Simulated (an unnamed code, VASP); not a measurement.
**Al3Cu2: VASP beside the unnamed code**

```
Cu Al
1.0
     4.03665    0.00000    0.00000
    -2.01832    3.49584    0.00000
     0.00000    0.00000    4.92530
Cu Al
2 3
Direct
  0.66667 0.33333 0.16049
  0.33333 0.66667 0.83951
  0.66667 0.33333 0.65007
  0.33333 0.66667 0.34993
  0.00000 0.00000 0.00000
```

Change from the starting cell: volume scaled by 0.96.

Alike in both runs: task single point; functional PBE; k mesh 8 × 8 × 6; occupations fermi-dirac, width 0.05 eV; no spin polarisation.

```csv
,VASP,unnamed code
version,VASP 6.6.1,unnamed code
potentials or method,"VASP PAW PBE potentials, release 64 (Cu, Al)",unnamed-code PAW
plane-wave cutoff (eV),520,420
valence electrons in the cell,31,47
```

The unnamed code gave:

* gap on the k mesh at the Fermi level (eV): none
* pressure (GPa): 9.2
* rms of the force components (eV/Å): 0.048

Which values does VASP return?

gap on the k mesh at the Fermi level (eV): none; pressure (GPa): 9.4; rms of the force components (eV/Å): 0.050.

Atom by atom the forces differ by 0.002 eV/Å (rms over components). A gap of «none» marks a metal or a gap that the smearing closes. The two sets of potentials don't hold the same shells in valence.

Time and hardware:

|  | VASP | unnamed code |
| --- | --- | --- |
| wall time | not given | 2 s |
| run on | 1 core | 2 threads |
| processor | Intel Xeon 6975P-C (Granite Rapids) | Intel Xeon 6975P-C (Granite Rapids) |
| launch command | `mpirun -np 1 vasp_std > vasp.out` | `dft run input.yaml --threads 2 --pin off --max-ram 5120MiB --backend cpu --events-out ev --progress --plain --runs-dir out` |

Each run was timed once on a shared host, so it is rough. A time includes anything else that the run computed. The unnamed code was a development build.
